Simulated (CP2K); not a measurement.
The system is TaN.

```
CELL_PARAMETERS angstrom
5.51034 0.00000 0.00000
-2.53023 4.31421 0.00000
-0.66359 0.46453 2.79611
ATOMIC_POSITIONS crystal
Ta 0.33419 0.66670 0.49934
Ta 0.66628 0.33385 0.50213
Ta 0.99708 0.99648 0.99916
N 0.39061 0.99966 0.99680
N 0.60955 0.60773 0.99838
N 0.00229 0.39559 0.00419
```

Base run:

* Program: CP2K 2026.2
* Functional: TPSS
* Potentials or basis: POTENTIAL_UZH Ta GTH-PBE-q13, N GTH-PBE-q5; DZVP-MOLOPT-PBE-GTH basis
* Density cutoff: 9184 eV
* k mesh: 6 × 6 × 9
* Occupations: fermi-dirac, width 0.05 eV
* Spin: no spin polarisation

Its results: band gap on the k mesh none (metal or under the smearing width); pressure 32.3 GPa; largest force 3.950 eV/Å.

Q: The run is repeated on the same cell with these changes: functional from TPSS to LDA. What comes out?

A: Band gap on the k mesh none (metal or under the smearing width); pressure 22.0 GPa; largest force 3.842 eV/Å.

Caveats: the potentials were made for another functional, which shifts forces and pressure; spin-orbit coupling is left out, which moves the levels of the heavy elements; the basis of atomic orbitals isn't converged, which shifts pressures, moduli and gaps; the pressure on the cell as given is tens of GPa (some runs).

Wall times with 6 atoms in the input: LDA band structure, 2.4 min; TPSS band structure, 5.6 min. They ran on one thread of Arm Neoverse V2. Launch command: `OMP_NUM_THREADS=1 cp2k.psmp -i tan_bands.inp -o tan_bands.out`. Each time covers all that its run computed. The hosts were shared with other jobs, which can slow a run.
